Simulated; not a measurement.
Runs of the program on Ga. The structure is tetragonal, space group I4/mmm (No. 139). The conventional cell has a = 2.769 Å, b = 2.769 Å, c = 4.622 Å, α = 90.00°, β = 90.00°, γ = 90.00°. Ga (site symmetry 4/mmm) is surrounded by 12 Ga at 2.77 to 3.03 Å. This isn't the form of Ga at room conditions, which is orthorhombic.

```csv
task,level,spin,cell,k mesh,cutoff (eV),points for each segment of the path,gap on the mesh (eV),pressure (GPa),relaxed volume (Å³/atom)
band structure,r2SCAN,off,as given,13 × 13 × 13,500,14,none,0.2,-
relaxation of cell and atoms,PBEsol+D3(BJ),off,relaxed,13 × 13 × 13,420,-,none,0.0,(a)
relaxation of cell and atoms,revPBE,off,relaxed,13 × 13 × 13,420,-,none,0.0,19.45
band structure,BLYP,off,as given,13 × 13 × 13,420,14,none,9.6,-
band structure,r2SCAN,"SOC, no magnetisation",as given,10 × 10 × 10,500,14,none,(b),-
relaxation of cell and atoms,BLYP,off,relaxed,13 × 13 × 13,420,-,none,0.0,21.59
```

Alike in all rows: potentials or basis built-in PAW; smearing fermi-dirac 0.05 eV.

**Question.** Fill in the values left out.

**Answer.** (a) 16.76; (b) 0.7.

Caveats: the PAW data sets come from PBE, with cores solved anew for the run's functional, which leaves a small shift of forces and pressure; the plane-wave basis is chosen anew once the cell has moved, so the energies of steps on either side of that aren't comparable (some runs); pairwise dispersion overbinds metals, which lowers pressure and volume (some runs); the volume moved by over 15 % (some runs).

A k mesh can miss the band edges, and rows without SOC leave out spin-orbit coupling on Ga.

A gap of «none» marks a metal or a gap under the smearing width.

Runs at the PBE level aren't shown here.

Wall time of the runs: BLYP band structure, 1.8 s; r2SCAN band structure, 3.9 s; PBEsol+D3(BJ) cell relaxation, 7.9 s; revPBE cell relaxation, 11 s; r2SCAN band structure with spin-orbit coupling, 16 s; BLYP cell relaxation, 20 s. They ran on 2 threads of Arm Neoverse V2. Launch command: `dft run input.yaml --threads 2 --pin off --max-ram 5632MiB --backend cpu --events-out ev --progress --plain --runs-dir out`. Each time covers all that its run computed. The hosts were shared with other jobs. The program was a development build.
